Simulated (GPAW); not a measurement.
## BaPbO3 and the effect of the functional

Space group Pm-3m (No. 221). a = 4.362 Å, b = 4.362 Å, c = 4.362 Å, α = 90.00°, β = 90.00°, γ = 90.00°
```tsv
atom	site	symmetry	x	y	z
Pb	1a	m-3m	0.0000	0.0000	0.0000
Ba	1b	m-3m	0.5000	0.5000	0.5000
O	3d	4/mm.m	0.5000	0.0000	0.0000
```

The cell comes from a database or a generator and needn't be the stable form of this composition.

Kept alike: task band structure; k mesh 6 × 6 × 6; occupations fermi-dirac, width 0.05 eV; no spin polarisation. Program: GPAW, potentials by row: the program's PAW data sets (release 1.2.1) made for this functional (LDA); PAW data sets generated for this functional (PBEsol); GPAW PAW data sets (gpaw-data 1.2.1) (r2SCAN on files made for PBE), cutoff 800 eV. The mesh is that of the run's cell of 5 atoms. No spin-orbit coupling.

```csv
functional,pressure (GPa)
LDA,-9.32
PBEsol,-5.88
r2SCAN,-5.34
```

Pressure is positive in compression; the values hold the error of the finite cutoff, so their zero can differ a little from the energy's minimum. For a metal such a mesh leaves the last digits unconverged.

What does the functional change here?

The pressure runs from -9.32 (LDA) to -5.34 GPa (r2SCAN). A positive pressure means that the functional's own cell is larger than the one given, a negative one that it is smaller.

Wall-clock times with 5 atoms in the input: LDA band structure, 6.3 min on one thread of Intel Xeon Platinum 8259CL (Skylake/Cascade Lake); PBEsol band structure, 6.4 min on one thread of Intel Xeon Platinum 8259CL (Skylake/Cascade Lake); r2SCAN band structure, 15 min on one thread of Arm Neoverse V1. The times give a sense of scale, and aren't a controlled comparison. The hosts were shared with other jobs, which can slow a run.
